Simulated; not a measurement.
## Piezoelectric tensor of InGaN2 at 5 GPa (stress–strain coefficients)

The calculation used an electronic-structure code, DFT PBE, scalar-relativistic, plane waves, PAW. Plane waves to 420 eV; Γ-centred k mesh 12×12×8; fixed occupations. No spin polarisation.

The cell, relaxed at 5 GPa:
```
CELL_PARAMETERS angstrom
3.35583 0.00000 0.00000
-1.67791 2.90623 0.00000
0.00000 0.00000 5.50801
ATOMIC_POSITIONS crystal
In 0.00000 0.00000 0.99672
Ga 0.66667 0.33333 0.49612
N 0.66667 0.33333 0.14627
N 0.00000 0.00000 0.60249
```

Other phases may be more stable at this pressure. The bands were filled as in an insulator; under compression the gap may have closed between mesh points.

Question: Give the relaxed-ion proper piezoelectric stress tensor e_iJ (C/m², Voigt columns xx yy zz yz xz xy).

Answer:
```
x    0.00  0.00  0.00  0.00  0.44  0.53
y    0.53 -0.53  0.00  0.44  0.00  0.00
z    0.44  0.44 -0.83  0.00  0.00  0.00
```
Signs follow the orientation of the cell as given.

Question: With the elastic constants (GPa, Voigt order)
```
254.6 115.2 101.5  -0.3   0.0   0.0
115.2 254.6 101.5   0.3   0.0   0.0
101.4 101.4 314.0   0.0   0.0   0.0
 -0.3   0.3   0.0  57.6   0.0   0.0
  0.0   0.0   0.0   0.0  57.6  -0.3
  0.0   0.0   0.0   0.0  -0.3  69.7
```
find the strain coefficients d = e·C⁻¹ (pC/N).

Answer:
```
x    0.0  0.0  0.0  0.0  7.7  7.7
y    3.8 -3.8  0.0  7.7  0.0  0.0
z    2.3  2.3 -4.2  0.0  0.0  0.0
```

Whether InGaN2 exists in this form wasn't checked.

Cost: 1 run of about 11 core-minutes, on Intel Xeon 6975P-C (Granite Rapids) (shared hosts).